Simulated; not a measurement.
Level of theory: DFT PBE, scalar-relativistic, plane waves, PAW.

Structure of Ba2HN:

```
CELL_PARAMETERS angstrom
2.01128 1.16121 6.91282
-2.01128 1.16121 6.91282
0.00000 -2.32242 6.91282
ATOMIC_POSITIONS crystal
Ba 0.23915 0.23915 0.23915
Ba 0.76085 0.76085 0.76085
H 0.00000 0.00000 0.00000
N 0.50000 0.50000 0.50000
```

Cutoff 420 eV; k points 9×9×9 on the computed 4-atom cell (Γ-centred); Gaussian smearing, width 0.02 eV; no spin polarisation.

Levels along Γ–T–H2 | H0–L–Γ–S0 | S2–F–Γ, in eV from a zero inside the gap, sorted by energy at each point. Points in fractions of the primitive reciprocal vectors: Γ (0.000 0.000 0.000), T (0.500 0.500 0.500), H2 (0.815 0.185 0.500), H0 (0.500 -0.185 0.185), L (0.500 0.000 0.000), S0 (0.343 -0.343 0.000), S2 (0.657 0.000 0.343), F (0.500 0.000 0.500).
```
point k (1/Å, with 2π) band 10  band 11  band 12  band 13  band 14  band 15  band 16
    Γ             0.000    -3.47    -2.06    -1.23    -1.23     2.59     2.64     3.03
    -             0.227    -3.51    -1.81    -1.22    -1.22     1.71     2.83     3.10
    T             0.455    -3.54    -1.51    -1.21    -1.21     1.12     2.81     3.15
    -             0.946    -3.24    -1.23    -1.21    -0.85     1.24     1.80     2.70
   H2             1.437    -3.01    -1.03    -0.85    -0.72     1.38     1.71     2.79
   H0             1.437    -3.01    -1.03    -0.85    -0.72     1.38     1.71     2.79
    -             1.727    -2.94    -1.18    -1.00    -0.65     1.29     2.00     2.22
    L             2.016    -3.07    -1.34    -0.90    -0.57     0.83     1.96     2.67
    -             2.474    -3.31    -1.41    -1.02    -0.98     1.53     2.17     2.84
    Γ             2.931    -3.47    -2.06    -1.23    -1.23     2.59     2.64     3.03
    -             3.466    -3.22    -1.27    -1.00    -0.94     1.66     1.85     2.57
   S0             4.002    -2.99    -1.05    -0.81    -0.78     1.38     1.78     2.78
   S2             4.002    -2.99    -1.05    -0.81    -0.78     1.38     1.78     2.78
    -             4.247    -2.99    -1.46    -0.82    -0.78     0.86     1.85     3.17
    F             4.493    -2.89    -1.76    -0.98    -0.86     0.56     1.98     3.39
    -             4.969    -3.42    -1.28    -1.03    -0.87     1.20     2.22     2.95
    Γ             5.444    -3.47    -2.06    -1.23    -1.23     2.59     2.64     3.03
```

Spin-orbit coupling is left out, which matters for the bands of heavy elements.

Cost: 1 run of about 0.79 core-minutes, on Arm Neoverse V2 (shared hosts).